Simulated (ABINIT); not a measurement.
# HfN in ABINIT: the effect of strain

Crystal: HfN.

```
Hf N
1.0
     0.00000    2.25600    2.25600
     2.25600    0.00000    2.25600
     2.25600    2.25600    0.00000
Hf N
1 1
Direct
  0.00000 0.00000 0.00000
  0.50000 0.50000 0.50000
```

The cell isn't the ideal one: uniaxial strain of 0 %.

Alike in all runs:

- Program: ABINIT 10.8.3 (patched build)
- Task: single point
- Functional: PBEsol
- Potentials or basis: JTH PAW PBE v2.0
- Cutoff: 707 eV
- k mesh: 10 × 10 × 10
- Occupations: fermi-dirac, width 0.05 eV
- Spin: no spin polarisation
- Fine-grid cutoff: 1306.15 eV

| strain | pressure (GPa) |
| --- | --- |
| uniaxial 0 per cent | -3.3 |
| uniaxial minus 2 per cent | 2.9 |
| uniaxial minus 1 per cent | -0.3 |
| uniaxial 1 per cent | -5.9 |
| uniaxial 2 per cent | ? |

Task: What does the run with strain uniaxial 2 per cent give?

Result: Pressure -8.3 GPa.

Caveats: the PAW data sets were made with another functional, which shifts forces and pressure a little.

Time and hardware: 5 timed runs behind this (PBEsol single point; inputs of 2 atoms) took 48 to 87 s of wall time each (median 74 s), on one thread of AMD EPYC 7R43 (Zen 3). Launch command: `abinit run.abi > log 2>&1`. The hosts were shared, so the times are rough.
